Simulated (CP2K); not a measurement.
## K2Se under changes of volume

One of the cells (37.690 Å³/atom); the others are scaled copies at fixed shape and fractional positions:

```xyz
3
Lattice="5.4278 0.0000 0.0000 2.7139 4.7006 0.0000 2.7139 1.5669 4.4317" Properties=species:S:1:pos:R:3 pbc="T T T"
Se    0.0000    0.0000    0.0000
K     8.1416    4.7006    3.3238
K     2.7139    1.5669    1.1079
```

- Program: CP2K 2026.2
- Functional: PBEsol
- Potentials or basis: POTENTIAL_UZH Se GTH-PBE-q6, K GTH-PBE-q9; TZVP-MOLOPT-PBE-GTH basis
- Density cutoff: 6123 eV
- k mesh: 6 × 6 × 6
- Occupations: fermi-dirac, width 0.05 eV
- Spin: no spin polarisation

| volume (Å³/atom) | energy over the lowest point (meV/atom) | pressure (GPa) | gap on the mesh (eV) |
| --- | --- | --- | --- |
| 35.428 | 4.92 | 0.9 | 2.13 |
| 36.182 | 1.52 | 0.5 | 2.08 |
| 36.936 | 0.00 | 0.1 | 2.04 |
| 37.690 | 0.17 | -0.2 | 2.00 |
| 38.444 | 1.86 | -0.5 | 1.96 |
| 39.197 | ? | ? | ? |
| 39.951 | 9.16 | -1.0 | 1.89 |

Q: What does the run at 39.197 Å³/atom give?

A: Energy over the lowest point 4.90 meV/atom; pressure -0.8 GPa; gap on the mesh 1.92 eV.

Worked out: A Birch-Murnaghan fit of order 3 (a polynomial in V^(-2/3)) to the other rows has its minimum at 37.23 Å³/atom with B0 = V·E''(V) = 17.0 GPa and B' = 4.4. It gives 4.90 meV/atom at 39.197 Å³/atom, against the run's 4.90, and -dE/dV = -0.8 GPa, against -0.8. A straight line through the other rows of the gap, of slope -1.98 eV per unit of ln V, gives 1.92 eV, against the run's 1.92.

Energies are extrapolated to zero smearing.

Caveats: the potentials were made for another functional, which shifts forces and pressure; the basis of atomic orbitals isn't converged, which shifts pressures, moduli and gaps.

A mesh can miss the band edges. Spin-orbit coupling on Se is left out.

Time and hardware: 7 timed runs behind this (PBEsol single point; inputs of 3 atoms) took 68 to 99 s of wall time each (median 74 s), on one thread of Intel Xeon Platinum 8375C (Ice Lake). Launch command: `OMP_NUM_THREADS=1 cp2k.psmp -i k2se_eos.inp -o k2se_eos.out`. The hosts were shared with other jobs.
